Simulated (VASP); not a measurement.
Crystal: SrN2.

```
Sr N
1.0
    -1.90552    1.90552    3.14503
     1.90552   -1.90552    3.14503
     1.90552    1.90552   -3.14503
Sr N
1 2
Direct
  0.00000 0.00000 0.00000
  0.40071 0.40071 0.00000
  0.59929 0.59929 0.00000
```

The cell comes from a database or a generator and needn't be the stable form of this composition.

| Quantity | Value |
| --- | --- |
| Program | VASP 6.6.1 |
| Task | single point |
| Functional | PBE |
| Potentials or basis | VASP PAW PBE potentials, release 64 (Sr_sv, N) |
| Cutoff | 520 eV |
| k mesh | 10 × 10 × 10 |
| Occupations | fermi-dirac, width 0.05 eV |
| Spin | no spin polarisation |

On this cell: pressure 1.8 GPa; largest force 0.296 eV/Å; band gap on the k mesh none (metal or under the smearing width).

The same run follows on a disturbed copy (atoms moved at random, drawn with an rms of 0.05 Å):

```
Sr N
1.0
    -1.90552    1.90552    3.14503
     1.90552   -1.90552    3.14503
     1.90552    1.90552   -3.14503
Sr N
1 2
Direct
  0.99795 0.98624 0.99410
  0.39912 0.38833 0.99321
  0.58979 0.58570 0.99182
```

What changes?

The energy (extrapolated to zero smearing) moves by +9.1 meV/atom; pressure 3.9 GPa; largest force 1.966 eV/Å; band gap on the k mesh none (metal or under the smearing width).

Forces on the atoms (eV/Å):
```
Sr   0.023 -0.050 -0.023
N    0.006 -0.002 -1.942
N   -0.029  0.052  1.965
```

Stress tensor (GPa, compression positive):
```
 1.87 -0.01  0.06
-0.01  1.87 -0.09
 0.06 -0.09  8.02
```

Caveats: the standard files for N, O and F lose accuracy on very short bonds.

Cost: of two timed runs behind this (PBE single point; inputs of 3 atoms), the shorter needed 44 s of wall time and the longer 4.2 min, on one MPI rank of Intel Xeon 6975P-C (Granite Rapids). Launch command: `mpirun -np 1 vasp_std > vasp.out`. The hosts were shared with other jobs, which can slow a run.
